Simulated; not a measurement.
# WN2: lattice vibrations and screening, part 3 of 4

Aim: for WN2, find the equilibrium cell, compute its response, tighten the relaxation for response calculations and get the zone-centre modes.

DFT PBEsol, scalar-relativistic, plane waves, PAW. Earlier steps stand in the parts before.

### 5 Relaxing to 0.001 eV/Å

Response functions are second derivatives at a minimum, so forces and stress are first brought close to zero on the mesh and occupations that the response runs use.

Contents of input.yaml:

```yaml
crystal:
  lattice:
    - [1.4957661046, 0.8635809631, 5.1822115259]
    - [-1.4957661046, 0.8635809631, 5.1822115259]
    - [0.0, -1.7271619262, 5.1822115259]
  atoms:
    - { symbol: W, position: [0.0, 0.0, 0.0] }
    - { symbol: "N", position: [0.266605462, 0.266605462, 0.266605462] }
    - { symbol: "N", position: [0.733394538, 0.733394538, 0.733394538] }
basis:
  ecutwfc: 420
kpoints:
  mp_grid: { grid: [12, 12, 12] }
hamiltonian:
  xc: pbesol
scf:
  occupations: { method: gaussian, width: 0.01 }
output:
  forces: true
  stress: true
  eigenvalues: true
relax:
  adjacent_minimum: "off"
  f_tol: 0.001
  max_steps: 60
  cell: { stress_tol: 0.01 }
```

Run with:

```console
$ dft run input.yaml --threads 1 --pin off --max-ram 3072MiB --backend cpu --events-out ev --progress --plain --runs-dir out
```

The program printed:

```text
Warning: RAYON_NUM_THREADS=1 ignored (pool sized by the plan → 1); use --threads N
basis.fft_grid_basis auto: the FFT boxes are laid along the combinations [[1, 0, -1], [0, 1, -1], [0, 0, 1]] of the cell's own vectors, 2.992, 2.992 and 5.462 Å long. The dense box has 20×20×40 points. Along the cell's own vectors, as sized, it would have 40×40×40, 4.00 times as many. Of the 12 symmetry operations that the crystal satisfies within crystal.symmetry.tolerance (time reversal apart; of a slab, those that keep its plane) the dense box along the cell's own vectors carries 12, and the one as laid loses 8 of those. basis.fft_grid_basis: typed keeps the cell's own vectors: state it where this run's energies or levels are differenced outside the engine with another run's, or held beside a run that keeps those vectors.
Engine: dft, x86_64-unknown-linux-gnu
Pseudopotentials: kind: paw
Pseudopotential: W, paw, valence charge 14, recommended cutoff 420 eV (normal), W.paw
Pseudopotential: N, paw, valence charge 5, recommended cutoff 420 eV (normal), N.paw
Functional definition: PBEsol
  exchange = pbesol_x
  correlation = pbesol_c
Crystal: 3 atoms, lattice volume = 40.164 Å³
Basis set: ecut = 420 eV, 773 PW (Γ), FFT grids on a1−a3, a2−a3, a3, exchange–correlation on 40×40×80 points (8 copies of the dense FFT grid, shifted against one another)
Bands: 16, of which v1, the nominal top of the filled ones, is band 12 counted from 1 (11 counted from 0)
Symmetry: 12 space group operations
Space group: R-3m (ITA 166), of the structure as read, at distance tolerance 3.4e-5 Å
k-points: 189 of 1728
Non-local potential: W, projectors of the file, l = 0: 3, l = 1: 2, l = 2: 2, l = 3: 1
Non-local potential: N, projectors of the file, l = 0: 2, l = 1: 2, l = 2: 1
PAW form: soft (Blöchl's): semilocal exchange-correlation on the pseudo side does not see the compensation charge
PAW frozen core: W, regenerated for the run's functional, and the local potential with it (the file was generated under x = pbe(κ = 0.804, μ = 0.2195149727645171), c = pbe(β = 0.06672455060314922))
PAW frozen core: N, regenerated for the run's functional, and the local potential with it (the file was generated under x = pbe(κ = 0.804, μ = 0.2195149727645171), c = pbe(β = 0.06672455060314922))
PAW one-centre angular grid: W, 590 points (default); XC on 64 Gauss nodes
PAW one-centre angular grid: N, 110 points (default); XC on 64 Gauss nodes
Initial density: superposition of atomic densities (neutral atoms: chi_scale 0, normalization atom), corrected by the library's trained network
Initial wavefunctions: pseudopotential atomic-orbital guess
Functional: x = pbesol(κ = 0.804, μ = 0.12345679012345678), c = pbesol(β = 0.046)
SCF iter   1: F=—  HF=-11013.415813 eV  |F-HF|=—  |Δ(HF+E_count)|=         —  Δρ=1.69e-2  dr2=9.55e-2  ethr=1.77e-3  ⟨swp⟩=6.4  Hψ=17538  notcnv=0
preconditioner: auto → none  [insulator: Δε(μ)=0.116 eV  Ē_g=9.783 eV  σ=0.010 eV  W_gap=1.00  n_scr=10 (ndim 8)  ℏωp=23.4 eV  f_vac=0.166  D(μ)=0.00/eV (n_scr^D=0)  ε∞_Penn≈6.7]
SCF iter   2: F=—  HF=-11013.409829 eV  |F-HF|=—  |Δ(HF+E_count)|=   5.98e-3  Δρ=1.29e-2  dr2=8.82e-2  ethr=3.98e-4  ⟨swp⟩=2.2  Hψ=6556  notcnv=0
SCF iter   3: F=—  HF=-11013.394781 eV  |F-HF|=—  |Δ(HF+E_count)|=   1.50e-2  Δρ=4.80e-3  dr2=8.20e-3  ethr=3.67e-4  ⟨swp⟩=2.0  Hψ=4944  notcnv=0
SCF iter   4: F=—  HF=-11013.393688 eV  |F-HF|=—  |Δ(HF+E_count)|=   1.09e-3  Δρ=1.55e-3  dr2=4.29e-4  ethr=3.42e-5  ⟨swp⟩=2.2  Hψ=4789  notcnv=0
SCF iter   5: F=—  HF=-11013.393733 eV  |F-HF|=—  |Δ(HF+E_count)|=   4.59e-5  Δρ=2.75e-4  dr2=9.55e-6  ethr=1.79e-6  ⟨swp⟩=2.0  Hψ=4925  notcnv=0
SCF iter   6: F=—  HF=-11013.393748 eV  |F-HF|=—  |Δ(HF+E_count)|=   1.50e-5  Δρ=3.27e-5  dr2=2.20e-7  ethr=3.98e-8  ⟨swp⟩=2.1  Hψ=4621  notcnv=0
SCF iter   7: F=-11013.393749 eV  HF=-11013.393749 eV  |F-HF|=6.75e-9  |Δ(HF+E_count)|=   4.88e-7  Δρ=4.11e-6  dr2=4.52e-9  ethr=4.17e-10  ⟨swp⟩=7.7  Hψ=15743  notcnv=0
SCF 1 converged in 7 iterations: F = -11013.393749 eV  dr2 = 4.52e-9
relax step   1: F+E_penalty+E_count = -11013.39374889 eV  Δ(F+E_penalty+E_count) = +0.000e0 eV  max|allowed force component| = 1.114e-3 eV/Å  Δτ_max = 0.0000 Å  P = -0.006 GPa  Ω = 40.164 Å³  (7 SCF iters, dr2 threshold 1.00e-7 eV, accepted)
Crystal: 3 atoms, lattice volume = 40.132 Å³
Initial density: handed on by an earlier stage of this run
Initial wavefunctions: those handed on with the density
iter 1 solved again at ethr=5.42e-8 eV; its pass at ethr=3.10e-3 eV (dr2=1.30e-5 eV) is discarded
SCF iter   1: F=—  HF=-11013.393853 eV  |F-HF|=—  |Δ(HF+E_count)|=         —  Δρ=1.45e-4  dr2=1.07e-5  ethr=5.42e-8  ⟨swp⟩=3.0  Hψ=22405  notcnv=0
preconditioner: auto → none  [insulator: Δε(μ)=0.231 eV  Ē_g=9.831 eV  σ=0.010 eV  W_gap=1.00  n_scr=10 (ndim 8)  ℏωp=23.4 eV  f_vac=0.159  D(μ)=0.00/eV (n_scr^D=0)  ε∞_Penn≈6.7]
SCF iter   2: F=—  HF=-11013.393857 eV  |F-HF|=—  |Δ(HF+E_count)|=   4.36e-6  Δρ=1.91e-4  dr2=2.02e-5  ethr=4.46e-8  ⟨swp⟩=2.0  Hψ=4525  notcnv=0
SCF iter   3: F=—  HF=-11013.393852 eV  |F-HF|=—  |Δ(HF+E_count)|=   5.19e-6  Δρ=3.13e-5  dr2=2.64e-7  ethr=4.46e-8  ⟨swp⟩=2.0  Hψ=4221  notcnv=0
SCF iter   4: F=—  HF=-11013.393852 eV  |F-HF|=—  |Δ(HF+E_count)|=   2.58e-8  Δρ=5.55e-6  dr2=6.04e-9  ethr=1.10e-9  ⟨swp⟩=2.2  Hψ=4421  notcnv=0
SCF iter   5: F=-11013.393852 eV  HF=-11013.393852 eV  |F-HF|=2.18e-11  |Δ(HF+E_count)|=   4.14e-9  Δρ=8.31e-7  dr2=2.43e-10  ethr=8.02e-12  ⟨swp⟩=5.9  Hψ=12240  notcnv=0
SCF 2 converged in 5 iterations: F = -11013.393852 eV  dr2 = 2.43e-10
relax step   2: F+E_penalty+E_count = -11013.39385202 eV  Δ(F+E_penalty+E_count) = -1.031e-4 eV  max|allowed force component| = 3.072e-4 eV/Å  Δτ_max = 0.0009 Å  P = -0.005 GPa  Ω = 40.132 Å³  energy of the carried Pulay correction = +9.714e-5 eV  (5 SCF iters, dr2 threshold 1.92e-9 eV, accepted)
Crystal: 3 atoms, lattice volume = 40.069 Å³
Basis set: ecut = 420 eV, 767 PW (Γ), FFT grids on a1−a3, a2−a3, a3, exchange–correlation on 40×40×80 points (8 copies of the dense FFT grid, shifted against one another)
iter 1 solved again at ethr=2.61e-7 eV; its pass at ethr=3.10e-3 eV (dr2=6.27e-5 eV) is discarded
SCF iter   1: F=—  HF=-11013.394054 eV  |F-HF|=—  |Δ(HF+E_count)|=         —  Δρ=3.16e-4  dr2=5.05e-5  ethr=2.61e-7  ⟨swp⟩=3.0  Hψ=22630  notcnv=0
preconditioner: auto → none  [insulator: Δε(μ)=0.231 eV  Ē_g=9.832 eV  σ=0.010 eV  W_gap=1.00  n_scr=10 (ndim 8)  ℏωp=23.5 eV  f_vac=0.158  D(μ)=0.00/eV (n_scr^D=0)  ε∞_Penn≈6.7]
SCF iter   2: F=—  HF=-11013.394064 eV  |F-HF|=—  |Δ(HF+E_count)|=   1.01e-5  Δρ=4.19e-4  dr2=9.72e-5  ethr=2.10e-7  ⟨swp⟩=2.0  Hψ=4527  notcnv=0
SCF iter   3: F=—  HF=-11013.394046 eV  |F-HF|=—  |Δ(HF+E_count)|=   1.81e-5  Δρ=6.50e-5  dr2=1.09e-6  ethr=2.10e-7  ⟨swp⟩=2.0  Hψ=4251  notcnv=0
SCF iter   4: F=—  HF=-11013.394048 eV  |F-HF|=—  |Δ(HF+E_count)|=   2.04e-6  Δρ=1.03e-5  dr2=2.10e-8  ethr=4.56e-9  ⟨swp⟩=2.1  Hψ=4378  notcnv=0
SCF iter   5: F=-11013.394048 eV  HF=-11013.394048 eV  |F-HF|=1.95e-10  |Δ(HF+E_count)|=   1.91e-8  Δρ=1.77e-6  dr2=5.68e-10  ethr=7.72e-12  ⟨swp⟩=6.2  Hψ=13305  notcnv=0
SCF 3 converged in 5 iterations: F = -11013.394048 eV  dr2 = 5.68e-10
relax step   3: F+E_penalty+E_count = -11013.39404806 eV  Δ(F+E_penalty+E_count) = -1.960e-4 eV  max|allowed force component| = 7.155e-4 eV/Å  Δτ_max = 0.0016 Å  P = -0.010 GPa  Ω = 40.069 Å³  energy of the carried Pulay correction = +2.880e-4 eV  (5 SCF iters, dr2 threshold 1.85e-9 eV, accepted)
[... 9 lines left out ...]
relax step   4: F+E_penalty+E_count = -11013.39406765 eV  Δ(F+E_penalty+E_count) = -1.960e-5 eV  max|allowed force component| = 1.828e-4 eV/Å  Δτ_max = 0.0002 Å  P = +0.006 GPa  Ω = 40.063 Å³  energy of the carried Pulay correction = +3.074e-4 eV  (5 SCF iters, dr2 threshold 8.14e-10 eV, accepted)
[... 11 lines left out ...]
relax step   5: F+E_penalty+E_count = -11013.39378402 eV  Δ(F+E_penalty+E_count) = +2.836e-4 eV  max|allowed force component| = 8.970e-5 eV/Å  Δτ_max = 0.0000 Å  P = -0.006 GPa  Ω = 40.063 Å³  stress off target by 2.95e-2 GPa  SCF on the basis re-selected at this cell (its energy is not comparable with the rows above)  (6 SCF iters)
[... 10 lines left out ...]
relax step   6: F+E_penalty+E_count = -11013.39392400 eV  Δ(F+E_penalty+E_count) = -1.400e-4 eV  max|allowed force component| = 5.370e-4 eV/Å  Δτ_max = 0.0011 Å  P = -0.003 GPa  Ω = 40.018 Å³  energy of the carried Pulay correction = +1.337e-4 eV  (5 SCF iters, dr2 threshold 2.17e-9 eV, accepted)
[... 12 lines left out ...]
relax step   7: F+E_penalty+E_count = -11013.39405245 eV  Δ(F+E_penalty+E_count) = -1.285e-4 eV  max|allowed force component| = 3.123e-4 eV/Å  Δτ_max = 0.0011 Å  P = +0.002 GPa  Ω = 39.976 Å³  energy of the carried Pulay correction = +2.603e-4 eV  (8 SCF iters, accepted)
[... 10 lines left out ...]
relax step   8: F+E_penalty+E_count = -11013.39379345 eV  Δ(F+E_penalty+E_count) = +2.590e-4 eV  max|allowed force component| = 3.931e-4 eV/Å  Δτ_max = 0.0000 Å  P = -0.002 GPa  Ω = 39.976 Å³  stress off target by 1.10e-2 GPa  SCF on the basis re-selected at this cell (its energy is not comparable with the rows above)  (6 SCF iters)
[... 10 lines left out ...]
relax step   9: F+E_penalty+E_count = -11013.39392547 eV  Δ(F+E_penalty+E_count) = -1.320e-4 eV  max|allowed force component| = 1.612e-4 eV/Å  Δτ_max = 0.0011 Å  P = +0.000 GPa  Ω = 39.932 Å³  energy of the carried Pulay correction = +1.300e-4 eV  (5 SCF iters, dr2 threshold 3.00e-10 eV, accepted)
iter 1 solved again at ethr=2.03e-7 eV; its pass at ethr=3.10e-3 eV (dr2=4.86e-5 eV) is discarded
SCF iter   1: F=—  HF=-11013.393770 eV  |F-HF|=—  |Δ(HF+E_count)|=         —  Δρ=9.59e-6  dr2=7.31e-9  ethr=2.03e-7  ⟨swp⟩=3.9  Hψ=26818  notcnv=0
eigensolver tolerance schedule: the retry pair's looser diagonalisation over-reported the residual by 6655.47 of it (diagonalisation noise at 0.77 of the residual, at the tolerance the schedule requests for it); recorded, not acted on — ethr = c·dr2/N_el stays at c = 1.0e-1
preconditioner: auto → none  [insulator: Δε(μ)=0.223 eV  Ē_g=9.831 eV  σ=0.010 eV  W_gap=1.00  n_scr=10 (ndim 8)  ℏωp=23.5 eV  f_vac=0.156  D(μ)=0.00/eV (n_scr^D=0)  ε∞_Penn≈6.7]
SCF iter   2: F=—  HF=-11013.393771 eV  |F-HF|=—  |Δ(HF+E_count)|=   7.85e-7  Δρ=5.85e-6  dr2=9.20e-9  ethr=3.04e-11  ⟨swp⟩=3.9  Hψ=7785  notcnv=0
SCF iter   3: F=—  HF=-11013.393771 eV  |F-HF|=—  |Δ(HF+E_count)|=  1.26e-10  Δρ=3.54e-6  dr2=1.74e-9  ethr=3.04e-11  ⟨swp⟩=2.0  Hψ=4388  notcnv=0
SCF iter   4: F=—  HF=-11013.393771 eV  |F-HF|=—  |Δ(HF+E_count)|=   1.43e-9  Δρ=1.55e-6  dr2=1.25e-10  ethr=7.24e-12  ⟨swp⟩=2.0  Hψ=3970  notcnv=0
SCF iter   5: F=—  HF=-11013.393771 eV  |F-HF|=—  |Δ(HF+E_count)|=  4.38e-10  Δρ=4.09e-7  dr2=2.03e-11  ethr=1.00e-12  ⟨swp⟩=2.3  Hψ=4217  notcnv=0
SCF iter   6: F=-11013.393771 eV  HF=-11013.393771 eV  |F-HF|=3.64e-12  |Δ(HF+E_count)|=  2.55e-11  Δρ=5.41e-8  dr2=2.07e-13  ethr=1.00e-12  ⟨swp⟩=6.2  Hψ=15384  notcnv=0
SCF 10 converged in 6 iterations: F = -11013.393771 eV  dr2 = 2.07e-13
relax step  10: F+E_penalty+E_count = -11013.39377128 eV  Δ(F+E_penalty+E_count) = +1.542e-4 eV  max|allowed force component| = 2.111e-4 eV/Å  Δτ_max = 0.0000 Å  P = -0.001 GPa  Ω = 39.932 Å³  stress off target by 5.25e-3 GPa  SCF on the basis re-selected at this cell (its energy is not comparable with the rows above)  (6 SCF iters)
basis re-selected at this cell: Δ(F+E_penalty+E_count) = +1.542e-4 eV, ΔP = -0.001 GPa vs the last step (what re-selecting the basis moved, of the pressure what is left beyond the Pulay correction that the steps carried, after the strain that the cell walked since its last selection, with what the two solves' SCF thresholds leave and, on support functions, any second-order correction that the steps lacked; it is no measure of the basis error at this ecutwfc). This SCF's stress stands 5.25e-3 GPa from its target on what of the cell is left free (relax.cell.stress_tol is 1.00e-2 GPa) and its largest allowed force component is 2.11e-4 eV/Å (relax.f_tol is 1.00e-3 eV/Å): within both
SCF converged after 6 iterations
Free energy (F): -11013.393771 eV
Harris-Foulkes:  -11013.393771 eV  (|F-HF|=3.64e-12)
Internal energy: -11013.393771 eV  (E = F + TS)
E sigma→0 (E₀):  -11013.393771 eV
Fermi energy:    9.962686 eV
--- Per-component energies (eV) ---
  E_band       = -248.923183
  E_kinetic    = 707.072095
  E_local      = -2072.056573  (includes V_loc(G=0)·N_el)
  E_nonlocal   = 92.627442
  E_hartree    = 787.523109
  E_xc         = -382.475785
  E_vxc        = -388.096125  (∫ρ·V_xc dr)
  E_paw        = -8679.413435  (= ΣΔE_a)
  E_vpaw       = -163.516331  (= ΣTr[D̂ρ^β])
  E_aug_tail   = 0.000087  (compensation charges beyond the density's cutoff)
  E_ewald      = -1466.948700
  E_core_change = 0.277990  (= ΣΔE_core)
  E_smearing   = -0.000000  (= −TS)
  E_closure    = -0.000000  (closes the sum)
  Σ components = -11013.393771   (vs F -11013.393771, Δ=0.00e0)
--- Forces (eV/Å), atoms counted from 1 ---
  atom   1  W      0.00000000     0.00000000     0.00000000
  atom   2  N     -0.00000000     0.00000000    -0.00021111
  atom   3  N      0.00000000    -0.00000000     0.00021111
  max |Σ_I F_I| component: 1.85e-17 eV/Å
--- Stress (GPa, compression-positive) ---
        0.001010       0.000000      -0.000000
        0.000000       0.001010       0.000000
       -0.000000       0.000000      -0.005252
  P = ⅓ Tr σ = -0.0011 GPa (-0.011 kbar)
--- Band table (eV; the first three rows and the last of 189) ---
  k-point 0: bands = ["-65.1940", "-29.4016", "-29.2010", "-29.2010", "-6.5496", "-2.8109", "3.7149", "3.8909", "3.8909", "9.1995", "9.6790", "9.6790", "10.0741", "10.0741", "13.2545", "17.1054"]
  k-point 1: bands = ["-65.1911", "-29.3934", "-29.2504", "-29.2117", "-6.3767", "-2.9589", "3.8350", "3.9609", "4.0216", "8.6209", "8.9413", "9.3925", "10.7093", "10.8679", "13.2902", "17.2992"]
  k-point 2: bands = ["-65.1832", "-29.3853", "-29.3690", "-29.2408", "-5.9009", "-3.3214", "3.9268", "4.3680", "4.4155", "7.2857", "8.2234", "9.6593", "11.1190", "11.7321", "13.3785", "16.7194"]
  k-point 188: bands = ["-65.1940", "-29.4019", "-29.2010", "-29.2010", "-6.4814", "-2.9989", "3.8984", "3.8984", "4.3807", "8.0291", "9.6480", "9.6480", "10.0824", "10.0824", "13.5211", "18.0440"]
--- Relaxed structure (7 steps of the walk, 7 accepted, 3 SCFs on fresh bases) ---
  F+E_penalty+E_count = -11013.39377128 eV   max|allowed force component| = 2.111e-4 eV/Å   (the final SCF, on the basis selected at the relaxed cell)
  cell:  # Å, volume = 39.9323 Å³
    - [1.4958264405591666, 0.8636157981177945, 5.151945112082332]
    - [-1.4958264405591666, 0.8636157981177945, 5.151945112082332]
    - [1.3139888747711346e-33, -1.727231596235589, 5.151945112082332]
  atoms:
    - { symbol: W, position: [-2.3246235212874403e-21, -2.3246235212875757e-21, -2.3246235212875814e-21] }
    - { symbol: N, position: [0.2662185402888086, 0.2662185402888086, 0.2662185402888086] }
    - { symbol: N, position: [0.7337814597111914, 0.7337814597111914, 0.7337814597111914] }
```

It took 60 s on 1 thread of Intel Xeon Platinum 8488C (Sapphire Rapids), shared host; peak memory 0.47 GiB.

Step by step:

```
step  E - E(step 1) (eV/cell)  largest force component (eV/Å)  pressure (GPa)  volume (Å³)
   1                   0.0000                          0.0011           -0.01        40.16
   2                  -0.0001                          0.0003            0.00        40.13
   3                  -0.0003                          0.0007           -0.01        40.07
   4                  -0.0003                          0.0002            0.01        40.06
   5                   0.0000                          0.0001           -0.01        40.06
   6                  -0.0002                          0.0005            0.00        40.02
   7                  -0.0003                          0.0003            0.00        39.98
   8                   0.0000                          0.0004            0.00        39.98
   9                  -0.0002                          0.0002            0.00        39.93
  10                   0.0000                          0.0002            0.00        39.93
```

Step 1 is the start. Steps 5, 8, 10 each repeat the geometry before them on a plane-wave basis chosen anew, so the energy can jump there without any move.

Lengths and angles in the start's conventional setting:

|  | before | after | change |
| --- | --- | --- | --- |
| a (Å) | 2.992 | 2.992 | 0.0 % |
| b (Å) | 2.992 | 2.992 | 0.0 % |
| c (Å) | 15.547 | 15.456 | -0.6 % |
| volume (Å³/atom) | 13.39 | 13.31 | -0.6 % |
| shortest distance (Å) | 2.015 | 2.015 | 0.0 % |
| space group (0.01 Å) | R-3m | R-3m | same |

The run keeps the 12 symmetry operations of the start, so it could not have lowered the symmetry.

### 6 Changing settings: ecutwfc 200 eV

Contents of input.yaml:

```yaml
crystal:
  lattice:
    - [1.4958264406, 0.8636157981, 5.1519451121]
    - [-1.4958264406, 0.8636157981, 5.1519451121]
    - [0.0, -1.7272315962, 5.1519451121]
  atoms:
    - { symbol: W, position: [0.0, 0.0, 0.0] }
    - { symbol: "N", position: [0.2662185403, 0.2662185403, 0.2662185403] }
    - { symbol: "N", position: [0.7337814597, 0.7337814597, 0.7337814597] }
basis:
  ecutwfc: "200 eV"
kpoints:
  mp_grid: { grid: [12, 12, 12] }
hamiltonian:
  xc: pbesol
scf:
  occupations: { method: gaussian, width: 0.01 }
output:
  forces: true
  eigenvalues: true
  stress: true
```

Run with:

```console
$ dft run input.yaml --threads 1 --pin off --max-ram 3072MiB --backend cpu --events-out ev --progress --plain --runs-dir out
```

The program printed, shortened:

```text
Warning: basis.ecutwfc = 200 eV is below the records' recommended 420 eV, and the density's cutoff is lower with it unless basis.ecutrho_ratio is high enough to keep the records' density cutoff: compare with a run at a higher cutoff
Warning: RAYON_NUM_THREADS=1 ignored (pool sized by the plan → 1); use --threads N
[...]
Pseudopotentials: kind: paw
Pseudopotential: W, paw, valence charge 14, recommended cutoff 420 eV (normal), W.paw
Pseudopotential: N, paw, valence charge 5, recommended cutoff 420 eV (normal), N.paw
Functional definition: PBEsol
[...]
  atom   1  W     -0.00000000     0.00000000    -0.00000000
  atom   2  N      0.00000000     0.00000000    -1.22671217
  atom   3  N      0.00000000    -0.00000000     1.22671217
[...]
--- Stress (GPa, compression-positive) ---
       11.353097       0.000000       0.000000
        0.000000      11.353097      -0.000000
        0.000000      -0.000000       9.471028
  P = ⅓ Tr σ = 10.7257 GPa (107.257 kbar)
--- Band table (eV; the first three rows and the last of 189) ---
  k-point 0: bands = ["-66.0919", "-29.4850", "-29.3831", "-29.3831", "-6.9530", "-3.3957", "3.8546", "3.9307", "3.9307", "9.7640", "10.0371", "10.0371", "10.1835", "10.1835", "13.4639", "16.8218"]
[...]
```

Wall time 3.2 s (1 thread of Intel Xeon Platinum 8488C (Sapphire Rapids), shared host); peak memory 0.37 GiB.

| run | ending | energy change | pressure (GPa) | gap (eV) | force (eV/Å) | cycles | time |
| --- | --- | --- | --- | --- | --- | --- | --- |
| step 5 | converged | 0 | 0.0 | 0.22 | 0.00 | - | 60 s |
| variant | converged | +3.28 eV/atom | 10.7 | 0.00 | 1.23 | 8 | 3.2 s |

Changing the cutoff moves the energy by +3.28 eV/atom, and the pressure goes from 0.0 to 10.7 GPa, the gap on the mesh closes (it was 0.22 eV) and the largest force goes from 0.00 to 1.23 eV/Å. The lower cutoff gives the higher energy: the smaller basis describes the state less well. The log warns that the cutoff is under what these potentials recommend, so the shift is basis error. These settings are too coarse to quote as the system's properties.

(Continued in part 4 of 4.)
